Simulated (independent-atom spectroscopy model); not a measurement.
## Data sheet for Re₂P₅ from an independent-atom model

Density 7.98 g/cm³ (from a DFT-relaxed cell); formula mass 527 g/mol; mass fractions Re 70.6 %, P 29.4 %.

**Electron mean free paths.** Computed with TPP-2M (inelastic) and free-atom Dirac partial waves (elastic, transport); the effective attenuation length for overlayers is L = λ(1 − 0.738 ω) with albedo ω = λ/(λ + λ_tr). The TPP-2M gap parameter is set to 0, which shortens the paths if the solid is an insulator. Both formulas are extrapolated above 2 keV.

TPP-2M valence count per formula unit: 39; free-electron plasmon energy 22.1 eV.

```
energy (eV)  inelastic λ (nm)  elastic (nm)  transport (nm)  albedo  attenuation length (nm)
        185             0.598         0.312            1.26   0.321                    0.456
        200             0.622         0.325            1.36   0.314                    0.478
        300             0.778         0.416            1.87   0.294                    0.609
        500              1.08         0.568            2.75   0.282                    0.856
       1200              2.04         0.953            6.38   0.242                     1.68
       5000              6.37          2.37            39.1   0.140                     5.71
      10000              11.4          3.81             107   0.096                     10.6
```

**Photoelectron survey.** Simulated without chemical shifts from Dirac-Slater cross sections, dipole angular factors and TPP-2M paths; analyser transmission is flat. The TPP-2M gap parameter is set to 0, which shortens the paths if the solid is an insulator. The tabulated P 2p energy lies about 5 eV above that of elemental phosphorus, near the values of phosphates. Listed are full shells bound by more than 14 eV, with kinetic energy above 150 eV and area above 1 % of the strongest (a doublet is listed only if both partners pass the cuts on binding and kinetic energy, and then whole if its stronger partner passes 1 %); Auger lines and the 2s levels of N, O and F are left out, and shallow levels are bands in real solids.

Conditions: photon energy 1486.7 eV, 54.7° between source and analyser.

```tsv
binding energy (eV)	assignment	relative intensity
16.2	P 3s	3.1
34.6	Re 5p3/2	9.8
40.5	Re 4f7/2	69.1
42.9	Re 4f5/2	54.3
45.6	Re 5p1/2	4.3
83.0	Re 5s	4.4
135.3	P 2p3/2	21.2
136.2	P 2p1/2	10.8
189.3	P 2s	30.9
260.5	Re 4d5/2	100.0
273.9	Re 4d3/2	68.5
446.8	Re 4p3/2	47.1
518.7	Re 4p1/2	17.7
625.4	Re 4s	14.3
```

**Electron-excited X-ray lines.** Line intensities are computed for a thin foil, without absorption or detector efficiency. Only a fixed set of main lines is modelled (Kα, Kβ; from Sc Lℓ, Lη, Lα, Lβ1-4,6,15, Lγ1-3; from Gd Mα and Mβ, which are rough), and Siegbahn partners within 80 eV are merged at their weighted mean. Lines under 0.5 % are left out.

Conditions: 120 keV beam, spectrum up to 20 keV.

Peaks as energy (keV) (assignment, relative intensity): 1.837 (Re Mα1,2, 73.2), 1.901 (Re Mβ, 22.7), 2.010 (P Kα1,2, 100.0), 2.136 (P Kβ1,3, 4.4), 7.604 (Re Lℓ, 1.3), 8.646 (Re Lα1,2, 26.6), 9.845 (Re Lβ4, 1.6), 10.010 (Re Lβ1, 11.2), 10.159 (Re Lβ3, 2.0), 10.274 (Re Lβ2,15, 4.8), 11.685 (Re Lγ1, 2.1), 12.050 (Re Lγ2,3, 0.93).

**Core-loss edges.** Calculated core-loss signals from Born partial cross sections, each subshell integrated from its own tabulated edge; fine structure, white lines and giant resonances are missing. The tabulated P 2p energy lies about 5 eV above that of elemental phosphorus, near the values of phosphates. Listed are K, p, d and f edges from 35 to 3200 eV; where a pair is split by more than 0.35 of the window only the lower edge is given, and overlap of windows is ignored.

Conditions: 80 keV beam, collection semi-angle 50 mrad, window 50 eV.

```
edge (eV)  assignment  relative intensity  cross section (b)
       40     Re N6,7                30.0              56000
      135      P L2,3               100.0              74700
      260     Re N4,5                 2.7               5120
      447       Re N3                0.64               1200
     1883       Re M5                0.10                192
     2146         P K               0.081               60.2
     2367       Re M3               0.031               57.0
```
